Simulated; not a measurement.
Input and command of a calculation (plane waves; scalar-relativistic PAW potentials unless the input names others):

```yaml
crystal:
  lattice:
    - [7.4620771295, 7.4620771295, 7.4620771295]
    - [-7.4620771295, 7.4620771295, -7.4620771295]
    - [-7.4620771295, -7.4620771295, 7.4620771295]
  atoms:
    - { symbol: K, position: [0.75, 0.7525432311, 0.2554023194] }
    - { symbol: K, position: [0.0054023194, 0.7525432311, 0.0] }
    - { symbol: K, position: [0.75, 0.5, 0.5] }
    - { symbol: K, position: [-0.0025432311, 0.5028590883, 0.2474567689] }
    - { symbol: K, position: [0.25, 0.5, 0.0] }
    - { symbol: K, position: [0.75, 0.2554023194, 0.7525432311] }
    - { symbol: K, position: [-0.0025432311, 0.2474567689, 0.5028590883] }
    - { symbol: K, position: [0.2528590883, 0.2474567689, 0.2474567689] }
    - { symbol: K, position: [0.5025432311, 0.2554023194, 0.0] }
    - { symbol: K, position: [0.0054023194, 0.0, 0.7525432311] }
    - { symbol: K, position: [0.25, 0.0, 0.5] }
    - { symbol: K, position: [0.5025432311, 0.0, 0.2554023194] }
    - { symbol: K, position: [0.2471409117, 0.7445976806, 0.7445976806] }
    - { symbol: K, position: [0.4945976806, 0.7445976806, 0.4971409117] }
    - { symbol: K, position: [0.4945976806, 0.4971409117, 0.7445976806] }
    - { symbol: K, position: [0.2606265666, 0.0, 0.0] }
    - { symbol: K, position: [0.25, 0.75, 0.25] }
    - { symbol: K, position: [0.5181286008, 0.7681286008, 0.0], spin: 0.2 }
    - { symbol: K, position: [0.2393734334, 0.4893734334, 0.4893734334] }
    - { symbol: K, position: [0.5, 0.5, 0.25] }
    - { symbol: K, position: [0.75, 0.5106265666, 0.0] }
    - { symbol: K, position: [0.25, 0.25, 0.75] }
    - { symbol: K, position: [0.5, 0.25, 0.5] }
    - { symbol: K, position: [0.75, 0.2318713992, 0.2318713992], spin: 0.2 }
    - { symbol: K, position: [-0.0181286008, 0.2318713992, 0.0], spin: 0.2 }
    - { symbol: K, position: [0.5181286008, 0.0, 0.7681286008], spin: 0.2 }
    - { symbol: K, position: [0.75, 0.0, 0.5106265666] }
    - { symbol: K, position: [-0.0181286008, 0.0, 0.2318713992], spin: 0.2 }
    - { symbol: K, position: [0.75, 0.7681286008, 0.7681286008], spin: 0.2 }
    - { symbol: K, position: [0.0, 0.75, 0.5] }
    - { symbol: K, position: [0.0, 0.5, 0.75] }
    - { symbol: S, position: [0.4810963296, 0.7310963296, 0.7310963296], spin: 0.2 }
    - { symbol: S, position: [0.4993478214, 0.5042463972, 0.0] }
    - { symbol: S, position: [0.75, 0.5042463972, 0.7493478214] }
    - { symbol: S, position: [0.5048985758, 0.2506521786, 0.2506521786] }
    - { symbol: S, position: [0.75, 0.2689036704, 0.0], spin: 0.2 }
    - { symbol: S, position: [0.0006521786, 0.2506521786, 0.7548985758] }
    - { symbol: S, position: [0.4993478214, 0.0, 0.5042463972] }
    - { symbol: S, position: [0.75, 0.0, 0.2689036704], spin: 0.2 }
    - { symbol: S, position: [0.0189036704, 0.0, 0.0], spin: 0.2 }
    - { symbol: S, position: [0.2542463972, 0.0, 0.7493478214] }
    - { symbol: S, position: [0.75, 0.7493478214, 0.5042463972] }
    - { symbol: S, position: [0.0006521786, 0.7548985758, 0.2506521786] }
    - { symbol: S, position: [0.2542463972, 0.7493478214, 0.0] }
    - { symbol: S, position: [-0.0048985758, 0.4957536028, 0.4957536028] }
    - { symbol: S, position: [0.2457536028, 0.4957536028, 0.2451014242] }
    - { symbol: S, position: [0.2457536028, 0.2451014242, 0.4957536028] }
  host:
    lattice:
      - [0.0, 3.7310385647, 3.7310385647]
      - [3.7310385647, 0.0, 3.7310385647]
      - [3.7310385647, 3.7310385647, 0.0]
    atoms:
      - { symbol: K, position: [0.75, 0.75, 0.75] }
      - { symbol: K, position: [0.25, 0.25, 0.25] }
      - { symbol: S, position: [0.0, 0.0, 0.0] }
total_charge: -1
basis:
  ecutwfc: 420
  xc_grid: 2
kpoints:
  mp_grid: { grid: [2, 2, 2], shift: [0.5, 0.5, 0.5] }
hamiltonian:
  xc: pbe
scf:
  occupations: { method: gaussian, width: 0.01 }
  max_iter: 80
output:
  Forces: true
  eigenvalues: true
magnetization:
  spin_polarized: true
```

```bash
dft run input.yaml --threads 4 --pin off --max-ram 6144MiB --backend cpu --events-out ev --progress --plain --runs-dir out
```

Q: Will this input run?

A: The program refuses it, because of a misspelt key (the key output.forces typed as Forces). With the key spelt rightly it is accepted.

Abridged log:
```
Error: YAML parse error: error: line 75 column 3: unknown field `Forces`, expected one of write_density, write_potential, write_potential_components, volumetric_format, write_bands, fatbands, populations, hubbard, elf, band_densities, bader, dos, optics, efg, charged_corrections, wannier, polarization, topological_invariants, transmission, current_voltage, crpa, pair_interaction, rpa_energy, embedding, core_levels, xc_energy_on_converged_density, boltztrap, local_orbitals, orbitals, eigenstates, states_by_energy, atomic_orbital_hamiltonian, active_space, given_orbital_levels, support_matrices, ...
  --> <input>:75:3
   |
73 |   max_iter: 80
74 | output:
75 |   Forces: true
   |   ^ unknown field `Forces`, expected one of write_density, write_potential, write_potential_components, volumetric_format, write_bands, fatbands, populations, hubbard, elf, band_densities, bader, dos, optics, efg, charged_corrections, wannier, polarization, topological_invariants, transmission, current_voltage, crpa, pair_interaction, rpa_energy, embedding, core_levels, xc_energy_on_converged_density, boltztrap, local_orbitals, orbitals, eigenstates, states_by_energy, atomic_orbital_hamiltonian, active_space, given_orbital_levels, support_matrices, forces, stress, cutoff_correction, eigen ...
76 |   eigenvalues: true
77 | magnetization:
   |
```